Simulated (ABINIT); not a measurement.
Runs of ABINIT 10.8.3 (patched build) on LuN. It takes space group Fm-3m (No. 225, cubic). The conventional cell has a = 4.766 Å, b = 4.766 Å, c = 4.766 Å, α = 90.00°, β = 90.00°, γ = 90.00°. Lu (site symmetry m-3m) has 6 N at 2.38 Å as nearest neighbours. N (site symmetry m-3m) is surrounded by 6 Lu at 2.38 Å. 

| level | gap on the mesh (eV) | pressure (GPa) |
| --- | --- | --- |
| RPBE | none | 6.6 |
| revPBE | none | (b) |
| PW91 | none | 2.1 |
| BLYP | none | (a) |
| WC | none | -3.5 |
| LDA | none | -9.0 |
| PBEsol | none | -4.0 |
| AM05 | none | -4.0 |

Alike in all rows: task single point; potentials or basis JTH PAW PBE v2.0; no spin polarisation; cell as given; k mesh 10 × 10 × 10; cutoff (eV) 844; smearing fermi-dirac 0.05 eV.

**Question.** Estimate the missing entries.

**Answer.** (a) 8.4; (b) 5.5.

Caveats: the PAW data sets were made with another functional, which shifts forces and pressure a little.

A k mesh can miss the band edges, and the runs leave out spin-orbit coupling on Lu.

A gap of «none» marks a metal or a gap under the smearing width.

Runs at the PBE level aren't shown here.

Run times: 8 timed runs behind this (inputs of 2 atoms) needed 1.9 to 3.5 min of wall time each (median 2.5 min), on one thread of Intel Xeon Platinum 8488C (Sapphire Rapids). Of these: LDA single point, 1.9 min; PBEsol single point, 3.5 min. This isn't a like-for-like benchmark. The hosts were shared with other jobs, which can slow a run.
